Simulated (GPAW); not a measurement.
BaO2: equation of state with PBE

BaO2:

```xyz
3
Lattice="-1.9008 1.9008 3.3893 1.9008 -1.9008 3.3893 1.9008 1.9008 -3.3893" Properties=species:S:1:pos:R:3 pbc="T T T"
Ba    0.0000    0.0000    0.0000
O     0.0000    0.0000    4.1302
O     0.0000    0.0000    2.6484
```

```yaml
Program: GPAW 26.7.0
Task: equation of state
Functional: PBE
Potentials_or_basis: GPAW PAW data sets (gpaw-data 1.2.1)
Cutoff: 800 eV
Basis: pw
k_mesh: 10 × 10 × 10
Occupations: fermi-dirac, width 0.05 eV
Spin: no spin polarisation
Maxiter: 150
Eos_scales: "[0.94, 0.96, 0.98, 1.0, 1.02, 1.04, 1.06]"
```

```
Equilibrium volume                        : 17.14 Å³/atom
Bulk modulus at fixed shape and positions : 78 GPa
Pressure derivative of the bulk modulus   : 4.7
```

Energy against volume, from the lowest point:
```csv
volume (Å³/atom),energy (meV/atom)
15.348,56.01
15.674,35.87
16.001,20.73
16.328,9.99
16.654,3.20
16.981,0.00
17.307,0.00
```

Wall time 13 min on 1 thread of Intel(R) Xeon(R) Platinum 8259CL CPU @ 2.50GHz (Skylake/Cascade Lake), with other jobs on the host, peak memory 0.51 GiB.

Caveat: the cell was scaled at fixed shape and fractional positions, which overstates the stiffness of a crystal with free parameters, most of all of layers and chains. The run has no spin-orbit coupling, so splittings on Ba are missing.
